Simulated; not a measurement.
**Point defect: Co on an In site in InP**

Computed with DFT PBE, scalar-relativistic, plane waves, PAW. Settings: 420 eV cutoff, 2×2×2 k-mesh, shifted by half a step, Gaussian smearing of 0.01 eV, collinear spin.

Host crystal, relaxed:

```yaml
crystal:
  lattice:
    - [4.20628, 0.00000, 0.00000]
    - [-2.10314, 3.64274, 0.00000]
    - [0.00000, 0.00000, 6.90505]
  atoms:
    - { symbol: In, position: [0.66667, 0.33333, 0.50017] }
    - { symbol: In, position: [0.33333, 0.66667, 0.00017] }
    - { symbol: P, position: [0.66667, 0.33333, 0.87483] }
    - { symbol: P, position: [0.33333, 0.66667, 0.37483] }
```

Supercell of 48 atoms, rows in host cell vectors: -2 0 -1; 2 2 -1; 0 -2 -1. Atoms relax at the host's cell, keeping the symmetry that the supercell leaves at the site. The cell is small, so energies carry finite-size errors of tenths of an eV. The host's Kohn–Sham gap is 0.50 eV. Atoms are taken from and returned to the elements' standard states. Charged cells are corrected for image charges with the computed static dielectric tensor (mean 14.2) and aligned with the host's potential at far atoms (alignment terms reach 0.18 eV). No band-filling term is added, and the Fermi level counts from the host's valence band top.

Defect: Co on an In site at (0.667, 0.333, 0.500) of the host cell.

**Question.** What is the formation energy of the neutral defect?

**Answer.** 1.65 eV.

**Question.** Does the neutral defect carry a moment, and how do its surroundings relax?

**Answer.** It changes the cell's moment by 2.00 μB. The nearest neighbours before are 3 P at 2.58 Å, 1 P at 2.59 Å; after relaxation the atoms near the site are 3 P at 2.27 Å, 1 P at 2.30 Å; the largest move is 0.31 Å.

**Question.** Charges +1, 0 were computed. Which is stable where in the gap?

**Answer.** Among the charges computed the stable one is +1 at the valence band top, changing to 0 at 0.02 eV. In charge 0 the cell has partly filled bands: a level of the defect may be part filled, the carrier may sit in the host's bands, or levels may cross between the k points, so transitions that involve it are doubtful. Levels between neighbouring charges: (+1/0) 0.02 eV.

Cost: 6 of the runs behind this took 5.6 s to 12 min of wall time each (median 39 s), on 1 to 4 threads of Arm Neoverse V1 (where recorded). For example: PBE single point, 33 s on 4 threads; PBE relaxation (2 runs), 11 to 12 min each on 4 threads. Launch command of the longest: `dft run input.yaml --threads 4 --pin off --max-ram 6144MiB --backend cpu --events-out ev --progress --plain --runs-dir out`. The times give a sense of scale, and aren't a controlled comparison. Some machines were shared, and the program was a development build.
